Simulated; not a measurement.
Space group Pm-3m (No. 221). a = 3.995 Å, b = 3.995 Å, c = 3.995 Å, α = 90.00°, β = 90.00°, γ = 90.00°
| atom | site | symmetry | x | y | z |
| --- | --- | --- | --- | --- | --- |
| Mn | 3c | 4/mm.m | 0.0000 | 0.5000 | 0.5000 |
| Ga | 1a | m-3m | 0.0000 | 0.0000 | 0.0000 |
| N | 1b | m-3m | 0.5000 | 0.5000 | 0.5000 |

Equation of state of this Mn₃GaN structure (not necessarily the ground state), with shape and atoms relaxed at each volume where symmetry leaves them free. It has no gap at any of these volumes. Method: DFT r2SCAN, scalar-relativistic, plane waves, PAW.

Plane waves to 500 eV, a k mesh through Γ of 10×10×10 on the computed 5-atom cell and Gaussian smearing (0.10 eV); collinear spin.

| V (Å³/atom) | E − E(largest V) (meV/atom) | P (GPa) |
| --- | --- | --- |
| 11.991 | -4.83 | 3.35 |
| 12.374 | -8.56 | 1.08 |
| 12.757 | -11.39 | 0.05 |
| 13.140 | -8.28 | -2.54 |
| 13.522 | 0.00 | -4.23 |

Q: Fit a third-order Birch–Murnaghan equation to E(V).

A: V0 = 12.78 Å³/atom, B0 = 65 GPa, B0' = -16.0. B0' is unusual or poorly fixed by this range.

The state reached may not be the lowest one. The program reads another magnetic order as possibly lower. Moments started parallel, and an antiferromagnetic order may lie lower.

Wall times with 5 atoms in the input, where recorded: r2SCAN single point (4 runs), 33 to 36 s each; r2SCAN cell relaxation, 4.7 min. They ran on one thread (processor not recorded). Each time covers all that its run computed. The program was a development build.
